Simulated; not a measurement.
Input and command of a calculation (plane waves; scalar-relativistic PAW potentials unless the input names others):

```yaml
crystal:
  lattice:
    - [6.5209784835, 0.0, 0.0]
    - [0.0, 3.2785254514, 5.8278213977]
    - [0.0, -3.2785254514, 5.8278213977]
  atoms:
    - { symbol: Sn, position: [0.1704498807, 0.4595236886, 0.7979492352] }
    - { symbol: Sn, position: [0.8295501193, 0.7979492352, 0.4595236886] }
    - { symbol: Sn, position: [0.3295501193, 0.9595236886, 0.2979492352] }
    - { symbol: Sn, position: [0.6704498807, 0.2979492352, 0.9595236886] }
    - { symbol: Sn, position: [0.3295894984, 0.047372958, 0.7091099132] }
    - { symbol: Sn, position: [0.6704105016, 0.7091099132, 0.047372958] }
    - { symbol: Sn, position: [0.1704105016, 0.547372958, 0.2091099132] }
    - { symbol: Sn, position: [0.8295894984, 0.2091099132, 0.547372958] }
    - { symbol: Pd, position: [0.0, 0.0034442051, 0.0034442051] }
    - { symbol: Pd, position: [0.5, 0.5034442051, 0.5034442051] }
basis:
  ecutwfc: 420
kpoints:
  mp_grid: { grid: [6, 6, 6] }
hamiltonian:
  xc: pbe
  pseudopotentials: { kind: nc }
scf:
  occupations: { method: gaussian, width: 0.1 }
  max_iter: 75
output:
  forces: true
  eigenvalues: true
  stress: true
magnetization:
  spin_polarized: true
  spin_orbit: true
```

```bash
dft run input.yaml --threads 2 --pin off --max-ram 5120MiB --backend cpu --events-out ev --progress --plain --runs-dir out
```

Question: What will the program do with this input?

Answer: The program refuses it, because of spin-orbit coupling on scalar files and without noncollinear: true (magnetization: not typed → {"spin_polarized": true, "spin_orbit": true}; hamiltonian.pseudopotentials: not typed → {"kind": "nc"}). Without those keys it is accepted.

Abridged log:
```
Error: 2 input errors — fix all and re-run
  1. inconsistent input (magnetization.spin_orbit, magnetization.noncollinear): true requires noncollinear: true — spin–orbit coupling acts on 2-spinor wavefunctions; set both flags
  2. inconsistent input (magnetization.spin_orbit, hamiltonian.pseudopotentials.kind): true requires a fully-relativistic hamiltonian.pseudopotentials.kind (nc_fr or paw_fr), or kind: all_electron without datasets and paw, which then solves Dirac's equation on LAPW. paw_fr resolves this project's PAW files (source: dft) by j as it reads them
```